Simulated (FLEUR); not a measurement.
A run of FLEUR MaX-R8.1 (later development tree) is set up as follows.

inp.xml

```xml
<?xml version="1.0" encoding="UTF-8" standalone="no"?>
<fleurInput fleurInputVersion="0.39">
   <comment>
      CuO                                                                                                 
   </comment>
   <calculationSetup>
      <cutoffs Kmax="5.16" Gmax="16.0" GmaxXC="16.0" numbands="0"/>
      <scfLoop itmax="100" minDistance="0.0002" maxIterBroyd="50" imix="Anderson" alpha="0.05" precondParam="0.0" spinf="2.0" sdNocoIR="T"/>
      <coreElectrons ctail="T" frcor="F" kcrel="0" coretail_lmax="0"/>
      <xcFunctional name="PBEs" relativisticCorrections="F"/>
      <magnetism jspins="1"/>
      <soc l_soc="F" theta="0.0" phi="0.0" spav="F"/>
      <expertModes spex="0" secvar="F"/>
      <geometryOptimization l_f="F" forcealpha="1.0" forcemix="BFGS" epsdisp="0.00001" epsforce="0.00001"/>
      <ldaU l_linMix="F" mixParam="0.05" spinf="1.0"/>
   </calculationSetup>
   <cell>
      <bzIntegration valenceElectrons="50.0" mode="hist" fermiSmearingEnergy="0.00183747">
         <kPointListSelection listName="default-1"/>
         <!-- k-points included here -->
         <xi:include xmlns:xi="http://www.w3.org/2001/XInclude" href="kpts.xml"> </xi:include>
      </bzIntegration>
      <!-- symmetry operations included here -->
      <xi:include xmlns:xi="http://www.w3.org/2001/XInclude" href="sym.xml"> </xi:include>
      <bulkLattice scale="1.0">
         <bravaisMatrix>
            <row-1>    5.4414681972927115     0.0000000000000000     0.0000000000000000</row-1>
            <row-2>    0.0738368115527736     5.4410496526248124     0.0000000000000000</row-2>
            <row-3>    0.0330614885510789     0.0325881395578954     9.7818634148972290</row-3>
         </bravaisMatrix>
      </bulkLattice>
   </cell>
   <atomSpecies>
      <species name="Copper (Cu)" element="Cu" atomicNumber="29">
         <mtSphere radius="1.9" gridPoints="635" logIncrement="0.019"/>
         <atomicCutoffs lmax="8" lnonsphr="8"/>
         <electronConfig flipSpins="F">
            <coreConfig>(1s1/2) (2s1/2) (2p1/2) (2p3/2)</coreConfig>
            <valenceConfig>(3s1/2) (3p1/2) (3p3/2) (4s1/2) (3d3/2) (3d5/2)</valenceConfig>
            <stateOccupation state="(4s1/2)" spinUp="0.500000" spinDown="0.500000"/>
         </electronConfig>
         <energyParameters s="4" p="4" d="3" f="4"/>
         <ldaU l="2" U="2" J="0.0" l_amf="F"/>
         <lo type="SCLO" l="0" n="3" eDeriv="0"/>
         <lo type="SCLO" l="1" n="3" eDeriv="0"/>
         <lo type="SCLO" l="1" n="3" eDeriv="1"/>
         <lo type="SCLO" l="3" n="4" eDeriv="2"/>
      </species>
      <species name="Oxygen (O)" element="O" atomicNumber="8">
         <mtSphere radius="1.45" gridPoints="487" logIncrement="0.022"/>
         <atomicCutoffs lmax="8" lnonsphr="8"/>
         <electronConfig flipSpins="F">
            <coreConfig>(1s1/2)</coreConfig>
            <valenceConfig>(2s1/2) (2p1/2) (2p3/2)</valenceConfig>
            <stateOccupation state="(2p1/2)" spinUp="0.666667" spinDown="0.666667"/>
            <stateOccupation state="(2p3/2)" spinUp="1.333333" spinDown="1.333333"/>
         </electronConfig>
         <energyParameters s="2" p="2" d="3" f="4"/>
         <lo type="SCLO" l="0" n="2" eDeriv="2"/>
         <lo type="SCLO" l="1" n="2" eDeriv="2"/>
         <lo type="SCLO" l="2" n="3" eDeriv="2"/>
      </species>
   </atomSpecies>
   <atomGroups>
      <atomGroup species="Copper (Cu)">
         <relPos label="                   1">.0000000000 1.000/2.000 .0000000000</relPos>
         <force calculate="T" relaxXYZ="TTT"/>
      </atomGroup>
      <atomGroup species="Copper (Cu)">
         <relPos label="                   2">1.000/2.000 .0000000000 1.000/2.000</relPos>
         <force calculate="T" relaxXYZ="TTT"/>
      </atomGroup>
      <atomGroup species="Oxygen (O)">
         <relPos label="                   3">-.0015760300 .0016717800 -.2501129000</relPos>
         <relPos label="                   4">.0015760300 -.0016717800 .2501129000</relPos>
         <force calculate="T" relaxXYZ="TTT"/>
      </atomGroup>
   </atomGroups>
   <output dos="F" band="F" slice="F">
      <checks vchk="F" cdinf="F"/>
      <bandDOS minEnergy="-.5*Htr" maxEnergy="0.5*Htr" sigma="0.015" storeEVData="T"/>
      <vacuumDOS vacdos="F" integ="F" star="F" nstars="0" locx1="0.0" locy1="0.0" locx2="0.0" locy2="0.0" nstm="0" tworkf="0.0"/>
      <unfoldingBand unfoldBand="F" supercellX="1" supercellY="1" supercellZ="1"/>
      <plotting iplot="0" polar="F">
         <plot TwoD="T" vec1="  1.0  0.0  0.0" vec2="  0.0  1.0  0.0" vec3="  0.0  0.0  1.0" zero="  0.0  0.0  0.0" file="plot"/>
      </plotting>
      <chargeDensitySlicing numkpt="0" minEigenval="0.0" maxEigenval="0.0" nnne="0" pallst="F"/>
      <specialOutput eonly="F"/>
      <moessbauerParams electricFieldGradient="T" isomerShift="T" coreHyperfine="T" valenceHyperfine="T"/>
      <magneticCircularDichroism mcd="F" energyLo="-10.0" energyUp="0.0"/>
   </output>
  <!-- We include the file relax.xml here to enable relaxations (see documentation) -->
  <xi:include xmlns:xi="http://www.w3.org/2001/XInclude" href="relax.xml"> <xi:fallback/> </xi:include>
</fleurInput>
```

File crystal.txt:

```
CuO
&input cartesian=F /
2.8795009639  0.0000000000  0.0000000000
0.0390727580  2.8792794796  0.0000000000
0.0174953863  0.0172449008  5.1763391994
1.8897261246
1.0 1.0 1.0

4
29 0.0000000000  0.5000000000  0.0000000000
29 0.5000000000  0.0000000000  0.5000000000
8 0.9984239700  0.0016717800  0.7498871000
8 0.0015760300  0.9983282200  0.2501129000

&kpt div1=7 div2=7 div3=4 gamma=T /
```

Potentials or basis: all-electron, FLAPW.

The run is started by

```sh
$ inpgen -f crystal.txt -profile fastHighL
$ # inp.xml edited to the form shown
$ fleur_MPI
```

(1) Estimate the band gap on the k mesh.

## Answers

(1) none (metal or under the smearing width).

Caveat: the run has no spin polarisation; U without spin polarisation on a metal has little footing.

The PBEsol+U single point behind this (4 atoms in its input) took 7.9 min (wall time) on one thread of Arm Neoverse V1. Launch command: `inpgen -f crystal.txt -profile fastHighL; fleur_MPI`. The host was shared, so the time is rough.
